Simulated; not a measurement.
CaB2H10O9: do the settings matter for the field gradients?

Cell: a COD entry, ions relaxed with PBE at fixed cell.

Space group P-1 (No. 2); a = 6.5250, b = 7.8450, c = 8.1240 Å, α = 68.81°, β = 68.38°, γ = 73.44°.

```csv
site,Wyckoff,site symmetry,x,y,z
Ca,2i,1,0.4044,0.9978,0.7651
B3,2i,1,0.3765,0.6792,0.1579
B5,2i,1,0.1506,0.0019,0.2073
H7,2i,1,0.1014,0.0750,0.5579
H9,2i,1,0.9931,0.1769,0.0073
H11,2i,1,0.9095,0.7699,0.7008
H13,2i,1,0.3238,0.6012,0.9602
H15,2i,1,0.3500,0.7498,0.5771
H17,2i,1,0.5884,0.6739,0.6043
H19,2i,1,0.2904,0.3061,0.9522
H21,2i,1,0.8759,0.4800,0.6943
H23,2i,1,0.1920,0.5684,0.5242
H25,2i,1,0.2345,0.5076,0.7266
O27,2i,1,0.3477,0.8542,0.1944
O29,2i,1,0.0681,0.0583,0.6908
O31,2i,1,0.1461,0.1185,0.0156
O33,2i,1,0.1979,0.1122,0.3026
O35,2i,1,0.2949,0.7162,0.9965
O37,2i,1,0.2610,0.5345,0.3195
O39,2i,1,0.3810,0.4060,0.8802
O41,2i,1,0.4886,0.7920,0.5564
O43,2i,1,0.1342,0.5897,0.6496
```

One atom of each set is listed.

Reference run. Method: Kohn–Sham DFT, PBE, plane waves and PAW, scalar-relativistic, 420 eV cutoff, Γ-centred 4×4×4 k-points, Fermi–Dirac smearing 0.02 eV.

(1) The input is changed as follows: `total_charge`: not typed → -1. What happens to V_zz (10²¹ V/m²) and η?

Answers

(1) 

```json
{"site": "Ca", "V_zz reference": "-2.51", "η reference": "0.57", "V_zz changed": "-2.34", "η changed": "0.50"}
{"site": "B3", "V_zz reference": "-0.28", "η reference": "0.72", "V_zz changed": "-0.25", "η changed": "0.85"}
{"site": "H11", "V_zz reference": "3.34", "η reference": "0.09", "V_zz changed": "3.28", "η changed": "0.09"}
{"site": "H25", "V_zz reference": "2.78", "η reference": "0.09", "V_zz changed": "2.80", "η changed": "0.09"}
{"site": "O29", "V_zz reference": "11.41", "η reference": "0.91", "V_zz changed": "11.40", "η changed": "0.93"}
{"site": "O31", "V_zz reference": "10.81", "η reference": "0.79", "V_zz changed": "10.77", "η changed": "0.81"}
{"site": "O33", "V_zz reference": "10.50", "η reference": "0.83", "V_zz changed": "10.13", "η changed": "0.86"}
{"site": "O35", "V_zz reference": "10.14", "η reference": "0.90", "V_zz changed": "10.02", "η changed": "0.91"}
{"site": "O37", "V_zz reference": "11.05", "η reference": "0.87", "V_zz changed": "10.70", "η changed": "0.89"}
{"site": "O39", "V_zz reference": "10.01", "η reference": "0.89", "V_zz changed": "10.02", "η changed": "0.91"}
{"site": "O41", "V_zz reference": "-12.08", "η reference": "0.84", "V_zz changed": "-11.75", "η changed": "0.87"}
{"site": "O43", "V_zz reference": "-10.46", "η reference": "0.98", "V_zz changed": "-10.28", "η changed": "0.99"}
```

The largest change of V_zz is on O33, from 10.50 to 10.13. In per cent, |V_zz| changes by -7 on Ca, -2 to +1 on H, -4 to 0 on O (all sites that start above 2). The table leaves out 10 of the 22 sites, with |V_zz| up to 9.72; their tensors move by 0.13 at most along any direction. The statements above cover all sites. The changed cell holds a charge of -1 on a uniform background, so it isn't the neutral crystal. It has an odd number of electrons and no spin polarisation, so the extra carrier is shared by both spins and spread out, where a real one carries spin and can localise. At these positions, which the reference run relaxed to, the changed run has forces up to 0.5 eV/Å, so its atoms aren't at their own equilibrium. The gap no longer holds the Fermi energy in the changed run, so its gradients also hang on the k-mesh and the smearing.

On the reference run: The lattice is static: at room temperature water may turn and average the couplings of its hydrogen. The entry's hydrogen positions were far off; the other atoms hardly move on relaxation.

Time and hardware: of two timed runs behind this (inputs of 44 atoms), the shorter took 6.5 min of wall time and the longer 27 min, on one thread of Arm Neoverse N1. Launch command: `dft run input.yaml --threads 1 --pin off --max-ram 3072MiB --backend cpu --events-out ev --progress --plain --runs-dir out`. The hosts were shared with other jobs. The program was a development build.
